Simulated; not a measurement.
The system is CrB2.

```
Cr B
1.0
     2.97000    0.00000    0.00000
    -1.48500    2.57210    0.00000
     0.00000    0.00000    3.07000
Cr B
1 2
Cartesian
  0.0000 0.0000 0.0000
  1.4850 0.8574 1.5350
  0.0000 1.7147 1.5350
```

A run of the program on this cell left the log below. Logs are shortened: lines on timing, memory, paths and dates and some standing lists are left out, and cuts for length are marked.

```text
Warning: RAYON_NUM_THREADS=2 ignored (pool sized by the plan → 2); use --threads N
Engine: dft, x86_64-unknown-linux-gnu
Pseudopotentials: kind: paw
Pseudopotential: Cr, paw, valence charge 14, recommended cutoff 420 eV (normal), Cr.paw
Pseudopotential: B, paw, valence charge 3, recommended cutoff 420 eV (normal), B.paw
Functional definition: PBE
  parameter kappa = 0.804
  parameter beta = 0.06672455060314922
  exchange = pbe_x(kappa = kappa, mu = beta*pi^2/3)
  correlation = pbe_c(beta = beta)
Crystal: 3 atoms, lattice volume = 23.452 Å³
Basis set: ecut = 420 eV, 443 PW (Γ), exchange–correlation on 40×40×48 points (8 copies of the dense FFT grid, shifted against one another)
Bands: 16, of which v1, the nominal top of the filled ones, is band 10 counted from 1 (9 counted from 0)
Symmetry: 24 space group operations
Space group: P6/mmm (ITA 191), of the structure as read, at distance tolerance 2.9e-5 Å
Magnetic group: BNS 191.233 (UNI 1463), of the structure as read, at distance tolerance 2.9e-5 Å
k-points: 70 of 900
Non-local potential: Cr, projectors of the file, l = 0: 3, l = 1: 2, l = 2: 3, l = 3: 1
Non-local potential: B, projectors of the file, l = 0: 2, l = 1: 2, l = 2: 1
PAW form: soft (Blöchl's): semilocal exchange-correlation on the pseudo side does not see the compensation charge
PAW one-centre angular grid: Cr, 590 points (default); XC on 64 Gauss nodes
PAW one-centre angular grid: B, 110 points (default); XC on 64 Gauss nodes
Initial density: superposition of atomic densities (chi_scale 0.1, normalization cell)
Starting moments: Σ|m| = 3 μB on 1 of 3 sites
Initial wavefunctions: pseudopotential atomic-orbital guess
Functional: x = pbe(κ = 0.804, μ = 0.2195149727645171), c = pbe(β = 0.06672455060314922)
SCF iter   1: F=—  HF=-3696.296220 eV  |F-HF|=—  |Δ(HF+E_count)|=         —  Δρ=2.58e-1 (↑2.58e-1 ↓6.45e-2)  dr2=2.15e1  dr2_m=3.82e0  M=0.587 μB ∫|m|=0.608 μB  β_m=0.30  ethr=3.10e-3  ⟨swp⟩=4.2  Hψ=9531  notcnv=0
Mixer restart at iter 1: flushing history
preconditioner: auto → none  [metal: Δε(μ)=0.017 eV  Ē_g=10.915 eV  σ=0.100 eV  W_gap=0.10  n_scr=8 (ndim 8)  ℏωp=26.6 eV  f_vac=0.000  D(μ)=1.94/eV (n_scr^D=20)  sad-step TF]
[... 10 lines left out ...]
SCF iter  12: F=-3690.594947 eV  HF=-3690.594947 eV  |F-HF|=1.97e-9  |Δ(HF+E_count)|=   1.26e-9  Δρ=1.64e-6 (↑1.22e-6 ↓1.64e-6)  dr2=2.18e-9  dr2_m=2.94e-11  M=1.244 μB ∫|m|=1.332 μB  ethr=2.62e-11  ⟨swp⟩=5.1  Hψ=8378  notcnv=0
SCF 1 converged in 12 iterations: F = -3690.594947 eV  dr2 = 2.18e-9
  greatest PAW one-centre occupation: 1.000 electrons in one spin orbital (limit 2), on the Cr atom at site 0 (counted from 0), in its partial waves of l = 0
SCF converged after 12 iterations
Magnetization: 1.2442 μB (10.6221 up, 9.3779 down)
Absolute magnetization: 1.3319 μB (∫|ρ↑−ρ↓|, with the PAW one-centre terms)
Spin contamination: 0.0170 ħ² per cell (⟨S²⟩ above its minimum at these occupations)
Per-site moments (μB) at R_I (Å): [(1.1767934901459813, 0.9493349419585858), (-0.012248850458545965, 0.7073262485354702), (-0.012248850458545955, 0.7073262485354702)]
Free energy (F): -3690.594947 eV
Harris-Foulkes:  -3690.594947 eV  (|F-HF|=1.97e-9)
Internal energy: -3690.585313 eV  (E = F + TS)
E sigma→0 (E₀):  -3690.590130 eV
Entropy (-TS):   -0.009634 eV (-3.211 meV/atom)
Fermi energy:    16.480061 eV
--- Per-component energies (eV) ---
  E_band       = -138.817907
  E_kinetic    = 445.349354
  E_local      = -1464.172613  (includes V_loc(G=0)·N_el)
  E_nonlocal   = 102.158693
  E_hartree    = 640.437704
  E_xc         = -205.741831
  E_vxc        = -256.881903  (∫ρ·V_xc dr)
  E_paw        = -1353.263292  (= ΣΔE_a)
  E_vpaw       = -246.145087  (= ΣTr[D̂ρ^β])
  E_aug_tail   = 0.000403  (compensation charges beyond the density's cutoff)
  E_ewald      = -1855.353730
  E_smearing   = -0.009634  (= −TS)
  E_closure    = -0.000000  (closes the sum)
  Σ components = -3690.594947   (vs F -3690.594947, Δ=0.00e0)
--- Forces (eV/Å), atoms counted from 1 ---
  atom   1  Cr    -0.00000000    -0.00000000     0.00000000
  atom   2  B     -0.00000000    -0.00000000     0.00000000
  atom   3  B      0.00000000     0.00000000    -0.00000000
  max |Σ_I F_I| component: 5.55e-17 eV/Å
--- Stress (GPa, compression-positive) ---
       -3.470054       0.000000      -0.000000
        0.000000      -3.470054      -0.000000
       -0.000000      -0.000000      -6.230951
  P = ⅓ Tr σ = -4.3904 GPa (-43.904 kbar)
--- Band table (eV; the first three rows and the last of 140) ---
  k-point 0 ↑: bands = ["-56.1494", "-27.5636", "-27.4143", "-27.4143", "1.7381", "12.6355", "12.6355", "12.7558", "13.6946", "16.0485", "16.0485", "18.5471", "18.5471", "21.7242", "21.7242", "23.7226"]
  k-point 1 ↑: bands = ["-56.1486", "-27.5749", "-27.4133", "-27.4133", "1.9078", "11.8030", "12.7697", "12.7697", "14.2749", "15.7961", "15.7961", "18.3100", "18.3100", "22.1949", "22.1949", "23.6336"]
  k-point 2 ↑: bands = ["-56.1465", "-27.6035", "-27.4109", "-27.4109", "2.3931", "10.2725", "13.1641", "13.1641", "14.9276", "15.2671", "15.2671", "17.6606", "17.6606", "23.3379", "23.3379", "23.4275"]
  k-point 69 ↓: bands = ["-54.7823", "-26.3000", "-26.2668", "-26.1738", "6.8344", "7.8620", "9.8153", "12.0971", "12.5523", "18.0905", "18.6863", "19.0440", "19.4938", "20.0792", "22.5520", "27.3187"]
```

Task: What input gives this log?

Result: Single point with PBE, collinear spin, ferromagnetic start. The files as run (others can give the same):

input.yaml
```yaml
crystal:
  lattice:
    - [2.97, 0.0, 0.0]
    - [-1.485, 2.5720954492, 0.0]
    - [0.0, 0.0, 3.07]
  atoms:
    - { symbol: Cr, position: [0.0, 0.0, 0.0], spin: 3.0 }
    - { symbol: B, position: [0.6666666667, 0.3333333333, 0.5] }
    - { symbol: B, position: [0.3333333333, 0.6666666667, 0.5] }
hamiltonian:
  xc: pbe
  pseudopotentials: { kind: paw }
magnetization:
  spin_polarized: true
kpoints:
  mp_grid: { grid: [10, 10, 9] }
scf:
  occupations: { method: gaussian, width: 0.1 }
output:
  forces: true
  stress: true
  eigenvalues: true
```

Potentials or basis: built-in PAW.
Launch:
```console
$ dft run input.yaml --threads 2 --pin off --max-ram 5632MiB --backend cpu --events-out ev --progress --plain --runs-dir out
```

Caveat: a cell with one magnetic atom can't hold antiferromagnetic order, which such compounds often take.

Cost: the PBE single point behind this (3 atoms in its input) took 2.2 s on 2 threads of AMD EPYC 7R13 (Zen 3), with a peak memory of 0.38 GiB. The host was shared, and the program was a development build.
